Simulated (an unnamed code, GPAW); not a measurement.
Given: the input of a run of the unnamed code on Ti2Ag. Atoms were shifted at random by some hundredths of an Å from the given cell, which wasn't relaxed again for these runs. The cell comes from a database or a generator and needn't be the stable form of this composition.

input.yaml

```yaml
crystal:
  lattice:
    - [-1.47266412, 1.47266412, 5.91195787]
    - [1.47266412, -1.47266412, 5.91195787]
    - [1.47266412, 1.47266412, -5.91195787]
  atoms:
    - { symbol: Ag, position: [-0.007065, -0.015262, -0.02826] }
    - { symbol: Ti, position: [0.679315, 0.655971, -0.001916] }
    - { symbol: Ti, position: [0.331658, 0.319284, -0.00311] }
kpoints:
  mp_grid: { grid: [13, 13, 13] }
scf:
  occupations: { method: fermi_dirac, width: 0.05 }
hamiltonian:
  xc: pbesol
  pseudopotentials: { kind: all_electron, lapw: { basis_error: 0.001 } }
output:
  forces: true
  stress: true
  eigenvalues: true
  populations: true
```

Potentials or basis: all-electron LAPW, scalar-relativistic.

The run is started by

```bash
$ dft run input.yaml --threads 2 --pin off --max-ram 8192MiB --backend cpu --events-out ev --progress --plain --runs-dir out
```

What does the same run look like in GPAW 26.7.0 (ASE script)? Potentials or basis there: PAW data sets generated for this functional, cutoff 600 eV.

As run (cutoffs and basis follow the program's own potentials, and thresholds, step limits or extra output files can differ):

File run.py:

```python
from ase import Atoms
from ase.dft.bandgap import bandgap
from ase.io import write
from ase.units import GPa
from ase.parallel import parprint
from gpaw import GPAW, PW, setup_paths

setup_paths.insert(0, '.')

atoms = Atoms(['Ag', 'Ti', 'Ti'],
              cell=[[-1.47266412, 1.47266412, 5.91195787],
                    [1.47266412, -1.47266412, 5.91195787],
                    [1.47266412, 1.47266412, -5.91195787]],
              scaled_positions=[[-0.007065, -0.015262, -0.02826],
                                [0.679315, 0.655971, -0.001916],
                                [0.331658, 0.319284, -0.00311]],
              pbc=True)

calc = GPAW(mode=PW(600),
            xc='PBEsol',
            kpts={'size': (13, 13, 13), 'gamma': True},
            occupations={'name': 'fermi-dirac', 'width': 0.05},
            nbands=38,
            convergence={'density': 1e-05, 'energy': 1e-05},
            maxiter=150,
            txt='gpaw.txt')
atoms.calc = calc
energy = atoms.get_potential_energy()
forces = atoms.get_forces()
stress = atoms.get_stress()
calc.write('gs.gpw')
write('result.traj', atoms)
parprint(f'Energy: {energy:.6f} eV')
parprint('Forces (eV/A):')
parprint(forces.round(4))
parprint('Stress (GPa):', (stress / GPa).round(3))
parprint('Fermi level:', round(calc.get_fermi_level(), 4), 'eV')
parprint(f'Gap: {bandgap(calc)[0]:.4f} eV, direct: {bandgap(calc, direct=True)[0]:.4f} eV')
```

Potentials or basis: PAW data sets generated in the run's folder for this functional, pw.

Launch:

```console
$ gpaw-setup -f PBEsol Ag Ti
$ OMP_NUM_THREADS=1 mpirun -n 4 gpaw python run.py
```

Both were run:

|  | unnamed code | GPAW |
| --- | --- | --- |
| Pressure | -3.4 GPa | -3.6 GPa |
| Largest force | 0.325 eV/Å | 0.325 eV/Å |

Where the unnamed code's input types no cutoff or centring, it takes its own default and a Γ-centred mesh.

Pressure is positive in compression.

Wall time with 3 atoms in the input: PBEsol single point in the unnamed code, 7 min on 2 threads of Arm Neoverse V1. The hosts were shared, and the unnamed code was a development build.
